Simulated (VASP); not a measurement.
The system is CuO (Tenorite).

```
Cu O
1.0
     2.34465   -1.71340    0.00000
     2.34465    1.71340    0.00000
    -0.86055    0.00000    5.05944
Cu O
2 2
Cartesian
  0.7420 -0.8457 2.5297
  1.1723 0.8457 0.0000
  1.6421 0.2841 3.8133
  2.0724 -0.2841 1.2836
```

| Item | Value |
| --- | --- |
| Program | VASP 6.6.1 |
| Task | single point |
| Functional | PBE |
| Potentials or basis | VASP PAW PBE potentials, release 64 (Cu, O) |
| Cutoff | 520 eV |
| k mesh | 10 × 10 × 5 |
| Occupations | fermi-dirac, width 0.05 eV |
| Spin | no spin polarisation |

On this cell: pressure 6.4 GPa; largest force 0.789 eV/Å; band gap on the k mesh none (metal or under the smearing width).

The same run follows on a disturbed copy (atoms moved at random, drawn with an rms of 0.05 Å):

```
Cu O
1.0
     2.34465   -1.71340    0.00000
     2.34465    1.71340    0.00000
    -0.86055    0.00000    5.05944
Cu O
2 2
Direct
  0.50570 0.99000 0.49524
  0.01154 0.50101 0.99728
  0.40012 0.57752 0.76099
  0.57635 0.41408 0.25814
```

Q: What changes?

A: The energy (extrapolated to zero smearing) moves by +20.1 meV/atom; pressure 7.2 GPa; largest force 1.617 eV/Å; band gap on the k mesh none (metal or under the smearing width).

Forces in eV/Å, atoms in the order of the input:
```
Cu  -0.219  0.232  0.915
Cu  -1.163  0.540  0.842
O    0.944 -0.725 -1.094
O    0.438 -0.048 -0.663
```

Stress tensor (GPa, compression positive):
```
 7.85 -0.04 -2.90
-0.04  7.13  0.80
-2.90  0.80  6.68
```

Caveats: the run has no spin polarisation; semilocal functionals often make such compounds metallic where correlation or magnetic order opens a gap, which also shifts bond lengths.

Cost: of two timed runs behind this (PBE single point; inputs of 4 atoms), the shorter needed 2.5 min of wall time and the longer 3.9 min, on one MPI rank of Intel Xeon Platinum 8488C (Sapphire Rapids). Launch command: `mpirun -np 1 vasp_std > vasp.out`. The hosts were shared, so the times are rough.
